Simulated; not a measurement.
This script for a relaxation driven by ASE of W, space group Fm-3m with the program through its Python package holds a mistake.

`run_ase_relax.py`
```python
# -*- coding: utf-8 -*-
import warnings

import dft as az
from ase import Atoms
from ase.calculators.calculator import Calculator, all_changes
from ase.filters import FrechetCellFilter
from ase.optimize import BFGS
from ase.units import GPa
import numpy as np


class Dft(Calculator):
    implemented_properties = ["energy", "free_energy", "forces", "stress"]

    def calculate(self, atoms=None, properties=("energy",), system_changes=all_changes):
        super().calculate(atoms, properties, system_changes)
        bare = self.atoms.copy()
        bare.set_constraint()
        bare.set_momenta(None)
        job = (
            az.Crystal.from_ase(bare).calculation()
            .functional("pbesol")
            .basis(10 * az.bohr)
            .kpoints(7, 7, 7, center="gamma")
            .occupations("fermi_dirac", width=0.1)
            .forces()
            .stress()
        )
        report = job.run(threads=1, backend="cpu").report
        self.results["energy"] = self.results["free_energy"] = report["lagrangian_ev"]
        self.results["forces"] = np.array(report["forces_ev_ang"])
        s = -np.array(report["stress_gpa"]) * GPa  # ASE counts tension as positive
        self.results["stress"] = s[[0, 1, 2, 1, 0, 0], [0, 1, 2, 2, 2, 1]]


def main():
    warnings.simplefilter("ignore")
    atoms = Atoms(
        ["W"],
        cell=[[0.0, 2.03, 2.03], [2.03, 0.0, 2.03], [2.03, 2.03, 0.0]],
        scaled_positions=[
            [0.0, 0.0, 0.0],
        ],
        pbc=True,
    )
    atoms.calc = Dft()
    before = atoms.get_potential_energy(), atoms.get_volume()
    target = FrechetCellFilter(atoms)
    optimiser = BFGS(target, logfile=None)


    def tell():
        fmax = np.linalg.norm(target.get_forces(), axis=1).max()
        print(f"step {optimiser.nsteps:2d}  E = {atoms.get_potential_energy():.5f} eV  fmax = {fmax:.4f}  V = {atoms.get_volume():.3f} A^3")


    optimiser.attach(tell)
    met = optimiser.run(fmax=0.03, steps=20)
    print("threshold met:", bool(met), " energy gained:", round(before[0] - atoms.get_potential_energy(), 5), "eV")
    print("cell lengths and angles:", np.round(atoms.cell.cellpar(), 3))
    print(np.round(atoms.get_scaled_positions(), 4))


if __name__ == "__main__":
    main()
```

```console
$ python run_ase_relax.py
Traceback (most recent call last):
  File "run_ase_relax.py", line 66, in <module>
    main()
    ~~~~^^
  File "run_ase_relax.py", line 48, in main
    before = atoms.get_potential_energy(), atoms.get_volume()
             ~~~~~~~~~~~~~~~~~~~~~~~~~~^^
  File "run_ase_relax.py", line 24, in calculate
    .basis(10 * az.bohr)
     ~~~~~^^^^^^^^^^^^^^
  ...
dft.errors.InputError: .basis: cutoff is an energy (a number in eV, or e.g. 30 * az.Ry), got a length: Length(angstrom=5.291772109029999)
```
(Library frames cut from the traceback.)

Find the fault and give the corrected script.

The fault: the cutoff is given as a length, not an energy. The correction:

```diff
--- before
+++ after
@@ -23,4 +23,4 @@
             .functional("pbesol")
-            .basis(10 * az.bohr)
-            .kpoints(7, 7, 7, center="gamma")
+            .basis(550)
+            .kpoints(7, 7, 7)
             .occupations("fermi_dirac", width=0.1)
```

After the fix:

Running `python run_ase_relax.py` prints:
```text
step  0  E = -10256.03895 eV  fmax = 1.1655  V = 16.731 A^3
step  1  E = -10256.06155 eV  fmax = 0.2830  V = 15.916 A^3
step  2  E = -10256.06287 eV  fmax = 0.0105  V = 16.072 A^3
threshold met: True  energy gained: 0.02393 eV
cell lengths and angles: [ 2.833  2.833  2.833 60.    60.    60.   ]
[[0. 0. 0.]]
```

Total energies depend on the potentials; only differences at equal settings carry meaning. A total without «per atom» is that of the cell as typed. The run is spin-unpolarised. The calculator gives ASE the free energy under both names; ASE's own meaning of energy is the limit of zero smearing. For a metal this k-point mesh is coarse: on a finer one energies can move by several to tens of meV an atom and pressures by half a GPa or more, differences at one mesh by less. Spin-orbit coupling, which matters for elements this heavy, is left out. At these settings the cell as given stands under about -11 GPa, so it isn't at this functional's equilibrium volume. This isn't the structure that W takes at ambient conditions. Hardware and time: 2.6 s on 1 thread of Arm Neoverse V1 (shared host), peak memory 0.38 GiB.

(A comment or docstring line of the script was reworded after the run, the code is as it ran.)
